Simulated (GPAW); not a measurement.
# SiO2 (P6_222) in GPAW: settings compared

The runs below take SiO2 through single point, band structure, with TB-mBJ, r2SCAN.

Program: GPAW 26.7.0. These are calculated values, not measurements. Logs are shortened: lines on timing, memory, paths and dates and some standing lists are left out, and cuts for length are marked. The log counts tension as positive stress, the text compression.

**1. The structure**

The structure is hexagonal, space group P6_222 (No. 180). Conventional cell: a = 5.061 Å, b = 5.061 Å, c = 5.541 Å, α = 90.00°, β = 90.00°, γ = 120.00°. Si (site symmetry 222) is surrounded by 4 O at 1.61 Å. O (site symmetry 2) is surrounded by 2 Si at 1.61 Å.

The cell comes from a database or a generator and needn't be the stable form of this composition.

**2. Single point, TB-mBJ**

File run.py:

```python
from ase import Atoms
from ase.dft.bandgap import bandgap
from ase.io import write
from gpaw import GPAW, PW

atoms = Atoms(['Si', 'Si', 'Si', 'O', 'O', 'O', 'O', 'O', 'O'],
              cell=[[5.0610887587, 0.0, 0.0],
                    [-2.5305443793, 4.3830314358, 0.0],
                    [0.0, 0.0, 5.54050141]],
              scaled_positions=[[0.5, 0.0, 0.0],
                                [0.5, 0.5, 0.3333333333],
                                [0.0, 0.5, 0.6666666667],
                                [0.41725657, 0.208628285, 0.1666666667],
                                [0.791371715, 0.208628285, 0.8333333333],
                                [0.208628285, 0.41725657, 0.5],
                                [0.58274343, 0.791371715, 0.1666666667],
                                [0.208628285, 0.791371715, 0.8333333333],
                                [0.791371715, 0.58274343, 0.5]],
              pbc=True)

calc = GPAW(mode=PW(800),
            xc='TB09',
            kpts={'size': (4, 4, 4), 'gamma': True},
            occupations={'name': 'fermi-dirac', 'width': 0.05},
            nbands=43,
            convergence={'density': 1e-05, 'energy': 1e-05},
            eigensolver='cg',
            maxiter=150,
            txt='gpaw.txt')
atoms.calc = calc
energy = atoms.get_potential_energy()
calc.write('gs.gpw')
write('result.traj', atoms)
print('Fermi level:', round(calc.get_fermi_level(), 4), 'eV')
print(f'Gap: {bandgap(calc)[0]:.4f} eV, direct: {bandgap(calc, direct=True)[0]:.4f} eV')
```

Potentials or basis: GPAW PAW data sets for LDA (gpaw-data 1.2.1), pw.

On the command line:

```
> OMP_NUM_THREADS=1 python run.py
```

gpaw.txt:

```text
___ ___ ___ _ _ _
 |   |   |_  | | | |
 | | | | | . | | | |
 |__ |  _|___|_____|  26.7.0
 |___|_|

Input parameters:
  convergence: {density: 1e-05,
                energy: 1e-05}
  eigensolver: cg
  kpts: {gamma: True,
         size: (4, 4, 4)}
  maxiter: 150
  mode: {ecut: 800.0,
         name: pw}
  nbands: 43
  occupations: {name: fermi-dirac,
                width: 0.05}
  xc: TB09

System changes: positions, numbers, cell, pbc, initial_charges, initial_magmoms

Initialize ...

species:
  Si:
    name:    Silicon
    Z:       14.0
    valence: 4
    core:    10
    charge:  0.0  # [|e|]
    compensation charges:
      type: gauss
      rc: 0.33  # [Å]
      lmax: 2
    cutoffs:
      filter: 1.86  # [Å]
      core: 2.06  # [Å]
    projectors
    | kind |    occ | energy [eV] | rcut [Å] |
    |------|--------|-------------|----------|
    |   3s |  2.000 |     -10.878 |    1.058 |
    |   3p |  2.000 |      -4.162 |    1.058 |
    |    s |        |      16.334 |    1.058 |
    |    p |        |      23.049 |    1.058 |
    |    d |        |       0.000 |    1.058 |

    Using partial waves for Si as LCAO basis

  O:
    name:    Oxygen
    Z:       8.0
    valence: 6
    core:    2
    charge:  0.0  # [|e|]
    compensation charges:
      type: gauss
      rc: 0.21  # [Å]
      lmax: 2
    cutoffs:
      filter: 1.17  # [Å]
      core: 0.83  # [Å]
    projectors
    | kind |    occ | energy [eV] | rcut [Å] |
    |------|--------|-------------|----------|
    |   2s |  2.000 |     -23.752 |    0.688 |
    |   2p |  4.000 |      -9.195 |    0.598 |
    |    s |        |       3.459 |    0.688 |
    |    p |        |      18.016 |    0.598 |
    |    d |        |       0.000 |    0.619 |

    Using partial waves for O as LCAO basis

Reference energy: -35743.587959  # eV

Spin-paired calculation

Convergence criteria:
 Maximum [total energy] change in last 3 cyles: 1e-05 eV / valence electron
 Maximum integral of absolute [dens]ity change: 1e-05 electrons / valence electron
 Maximum integral of absolute [eigenst]ate change: 4e-08 eV^2 / valence electron
 Maximum number of scf [iter]ations: 150
 (Square brackets indicate name in SCF output, whereas a 'c' in
 the SCF output indicates the quantity has converged.)

Symmetries present (total): 4

  ( 1  0  0)  ( 1  0  0)  (-1  0  0)  (-1  0  0)
  ( 0  1  0)  (-1 -1  0)  ( 1  1  0)  ( 0 -1  0)
  ( 0  0  1)  ( 0  0 -1)  ( 0  0 -1)  ( 0  0  1)

64 k-points: 4 x 4 x 4 Monkhorst-Pack grid + [1/8,1/8,1/8]
21 k-points in the irreducible part of the Brillouin zone
       k-points in crystal coordinates                weights
   0:     0.00000000    0.00000000    0.00000000          1/64
   1:     0.00000000    0.00000000    0.25000000          2/64
   2:     0.00000000    0.00000000    0.50000000          1/64
   3:     0.00000000    0.25000000    0.00000000          2/64
   4:     0.00000000    0.25000000    0.25000000          4/64
   5:     0.00000000    0.25000000    0.50000000          2/64
   6:     0.00000000    0.50000000    0.00000000          1/64
   7:     0.00000000    0.50000000    0.25000000          2/64
   8:     0.00000000    0.50000000    0.50000000          1/64
   9:     0.25000000    0.00000000    0.00000000          4/64
          ...
  20:     0.50000000    0.50000000    0.50000000          2/64

Wave functions: Plane wave expansion
  Cutoff energy: 800.000 eV
  Number of coefficients (min, max): 6290, 6330
  Pulay-stress correction: 0.000000 eV/Ang^3 (de/decut=0.000000)
  Using FFTW library
  ScaLapack parameters: grid=1x1, blocksize=None
  Wavefunction extrapolation:
    Improved wavefunction reuse through dual PAW basis

Occupation numbers: Fermi-Dirac:
  width: 0.0500  # eV

Eigensolver
   CG(niter=4, rtol=3.0e-01)

Densities:
  Coarse grid: 35*35*40 grid
  Fine grid: 70*70*80 grid
  Total Charge: 0.000000

Density mixing:
  Method: separate
  Backend: msr1
  Linear mixing parameter: 0.05
  old densities: 10
  Width of damping distribution: 1.1
  Damping of long wavelength oscillations: 20

Hamiltonian:
  XC and Coulomb potentials evaluated on a 70*70*80 grid
  Using the TB09 Exchange-Correlation functional
  External potential:
    NoExternalPotential

XC parameters: TB09 with 2 nearest neighbor stencil

Number of atoms: 9
Number of atomic orbitals: 36
Number of bands in calculation: 43
Number of valence electrons: 48
Bands to converge: occupied

... initialized

Initializing position-dependent things.

Density initialized from atomic densities
Creating initial wave functions:
  36 bands from LCAO basis set
  7 bands from random numbers

          O

         Si        O
           O      O
               Si
               O
               O

                Si

Atomic positions and initial magnetic moments

Positions:
   0 Si     2.530544    0.000000    0.000000    ( 0.0000,  0.0000,  0.0000)
   1 Si     1.265272    2.191516    1.846834    ( 0.0000,  0.0000,  0.0000)
   2 Si    -1.265272    2.191516    3.693668    ( 0.0000,  0.0000,  0.0000)
   3 O      1.583829    0.914424    0.923417    ( 0.0000,  0.0000,  0.0000)
   4 O      3.477259    0.914424    4.617085    ( 0.0000,  0.0000,  0.0000)
   5 O      0.000000    1.828849    2.770251    ( 0.0000,  0.0000,  0.0000)
   6 O      0.946715    3.468607    0.923417    ( 0.0000,  0.0000,  0.0000)
   7 O     -0.946715    3.468607    4.617085    ( 0.0000,  0.0000,  0.0000)
   8 O      2.530544    2.554183    2.770251    ( 0.0000,  0.0000,  0.0000)

Unit cell:
           periodic     x           y           z      points  spacing
  1. axis:    yes    5.061089    0.000000    0.000000    35     0.1252
  2. axis:    yes   -2.530544    4.383031    0.000000    35     0.1252
  3. axis:    yes    0.000000    0.000000    5.540501    40     0.1385

  Lengths:   5.061089   5.061089   5.540501
  Angles:   90.000000  90.000000 120.000000

Effective grid spacing dv^(1/3) = 0.1359

iter:   1  2816.511568
iter:   2  2852.046652   +1.29  -0.59
iter:   3  2845.627262   +0.56  -0.87
iter:   4  2860.858316   -0.16  -0.81
iter:   5  2873.493501   -0.08  -1.02
iter:   6  2884.572516   -0.42  -1.21
iter:   7  2886.652067   -1.40  -1.46
iter:   8  2886.750547   -1.62  -1.63
iter:   9  2887.585272   -2.23  -1.65
iter:  10  2889.337585   -1.45  -1.72
iter:  11  2889.265099   -1.39  -1.93
[... 21 lines left out ...]
iter:  33  2894.562954   -5.68  -3.58
iter:  34  2894.554158   -5.90  -3.71
iter:  35  2894.526545   -5.48  -3.75
iter:  36  2894.509922   -5.30  -4.05
iter:  37  2894.461775   -5.29  -4.04
iter:  38  2894.476411   -5.67  -4.56
iter:  39  2894.447700   -6.06  -4.48
iter:  40  2894.455500   -6.17  -4.79
iter:  41  2894.439330   -6.61  -4.71
iter:  42  2894.443306   -6.62  -4.76
iter:  43  2894.439784   -7.54c -5.20c
iter:  44  2894.441085   -7.74c -5.12c
iter:  45  2894.440193   -8.13c -6.04c
iter:  46  2894.441754   -8.55c -5.96c
iter:  47  2894.441876   -8.17c -6.52c
iter:  48  2894.442295   -9.42c -6.44c
iter:  49  2894.443064   -8.61c -6.36c
iter:  50  2894.442663   -8.88c -6.28c
iter:  51  2894.442821c  -9.26c -6.21c

Converged after 51 iterations.

Dipole moment: (0.000000, -0.000000, -0.000000) |e|*Ang

Energy contributions relative to reference atoms: (reference = -35743.587959)

Kinetic:        +11.735582
Potential:      +16.354020
External:        +0.000000
XC:            +2868.625923
Entropy (-ST):   -0.000000
Local:           -2.272705
SIC:             +0.000000
--------------------------
Free energy:   +2894.442821
Extrapolated:  +2894.442821

Showing only first 2 kpts
 Kpt  Band  Eigenvalues  Occupancy
  0    22      1.48840    2.00000
  0    23      1.64495    2.00000
  0    24     10.51817    0.00000
  0    25     13.66429    0.00000

  1    22      1.70595    2.00000
  1    23      1.78447    2.00000
  1    24     11.02929    0.00000
  1    25     13.41549    0.00000

Fermi level: 2.98528

Gap: 8.702 eV
Transition (v -> c):
  (s=0, k=2, n=23, [0.00, 0.00, 0.50]) -> (s=0, k=0, n=24, [0.00, 0.00, 0.00])
Direct/indirect transitions are different
Direct gap: 8.873 eV
Transition at: (s=0, k=0, n=23, [0.00, 0.00, 0.00])
Writing to gs.gpw (mode='')
```

stdout:

```text
Fermi level: 2.9853 eV
Gap: 8.7020 eV, direct: 8.8732 eV
```

It took 10 min on 1 thread of Arm Neoverse V2, shared host; peak memory 0.43 GiB.

What came out:

```yaml
Band_gap_on_the_k_mesh: 8.70 eV, indirect (least direct gap 8.87 eV)
```

Caveat: a model potential gives levels but no total energy; the PAW data sets were made with another functional, which shifts forces and pressure a little. A k mesh can miss the band edges.

**3. Band structure, r2SCAN**

run.py, as its differences from that of step 2:

```diff
@@ -3,2 +3,3 @@
 from ase.io import write
+from ase.units import GPa
 from gpaw import GPAW, PW
@@ -21,4 +22,4 @@
 calc = GPAW(mode=PW(800),
-            xc='TB09',
-            kpts={'size': (4, 4, 4), 'gamma': True},
+            xc='MGGA_X_R2SCAN+MGGA_C_R2SCAN',
+            kpts={'size': (4, 4, 3), 'gamma': True},
             occupations={'name': 'fermi-dirac', 'width': 0.05},
@@ -26,3 +27,2 @@
             convergence={'density': 1e-05, 'energy': 1e-05},
-            eigensolver='cg',
             maxiter=150,
@@ -31,5 +31,18 @@
 energy = atoms.get_potential_energy()
+forces = atoms.get_forces()
+stress = atoms.get_stress()
 calc.write('gs.gpw')
 write('result.traj', atoms)
+print(f'Energy: {energy:.6f} eV')
+print('Forces (eV/A):')
+print(forces.round(4))
+print('Stress (GPa):', (stress / GPa).round(3))
 print('Fermi level:', round(calc.get_fermi_level(), 4), 'eV')
 print(f'Gap: {bandgap(calc)[0]:.4f} eV, direct: {bandgap(calc, direct=True)[0]:.4f} eV')
+
+path = atoms.cell.bandpath('GMKGALHA,LM,KH', npoints=60, eps=1e-4)
+bs_calc = calc.fixed_density(kpts=path, symmetry='off', nbands=67,
+                             convergence={'bands': 'CBM+6.0', 'eigenstates': 1e-6}, txt='bands.txt')
+bs = bs_calc.band_structure()
+bs.write('bs.json')
+print(f'Gap on the path: {bandgap(bs_calc)[0]:.4f} eV')
```

Potentials or basis: GPAW PAW data sets (gpaw-data 1.2.1), pw.

On the command line:

```
> OMP_NUM_THREADS=1 python run.py
```

It took 15 min on 1 thread of Arm Neoverse V2, shared host; peak memory 0.93 GiB.

It converged, with:

| Item | Value |
| --- | --- |
| Free energy | -89.4776 eV |
| Pressure | 3.3 GPa |
| Largest force | 0.211 eV/Å |
| Band gap on the k mesh | 6.36 eV, indirect (least direct gap 6.56 eV) |
| Band gap along the path | 6.36 eV, indirect (least direct gap 6.56 eV) |

Forces on the atoms (eV/Å):
```
Si   0.000  0.000  0.000
Si   0.000  0.000  0.005
Si   0.000  0.000 -0.005
O   -0.179 -0.094  0.005
O    0.179 -0.094 -0.005
O    0.000 -0.211  0.000
O    0.179  0.094  0.005
O   -0.179  0.094 -0.005
O    0.000  0.211  0.000
```

Stress tensor (GPa, compression positive):
```
3.28 0.00 0.00
0.00 3.28 0.00
0.00 0.00 3.19
```

Levels at the corners of the path, in eV from the valence-band top:
```tsv
point	band 20	band 21	band 22	band 23	band 24	band 25	band 26	band 27	band 28	band 29
Γ	-1.02	-1.02	-0.47	-0.47	-0.20	6.36	9.76	9.76	10.10	10.10
M	-1.22	-1.18	-1.04	-0.36	-0.01	8.47	9.30	10.40	10.58	10.61
K	-1.48	-1.48	-0.51	-0.51	-0.07	9.20	9.20	9.84	10.46	11.17
Γ	-1.02	-1.02	-0.47	-0.47	-0.20	6.36	9.76	9.76	10.10	10.10
A	-1.86	-1.17	-0.30	-0.01	-0.01	8.21	8.21	9.29	10.78	10.78
L	-1.35	-0.95	-0.74	-0.71	-0.35	9.63	9.92	10.07	10.21	10.41
H	-1.05	-0.93	-0.91	-0.69	-0.69	9.80	10.09	10.09	10.30	11.01
A	-1.86	-1.17	-0.30	-0.01	-0.01	8.21	8.21	9.29	10.78	10.78
L	-1.35	-0.95	-0.74	-0.71	-0.35	9.63	9.92	10.07	10.21	10.41
M	-1.22	-1.18	-1.04	-0.36	-0.01	8.47	9.30	10.40	10.58	10.61
K	-1.48	-1.48	-0.51	-0.51	-0.07	9.20	9.20	9.84	10.46	11.17
H	-1.05	-0.93	-0.91	-0.69	-0.69	9.80	10.09	10.09	10.30	11.01
```

Caveat: the PAW data sets were made with another functional, which shifts forces and pressure a little.
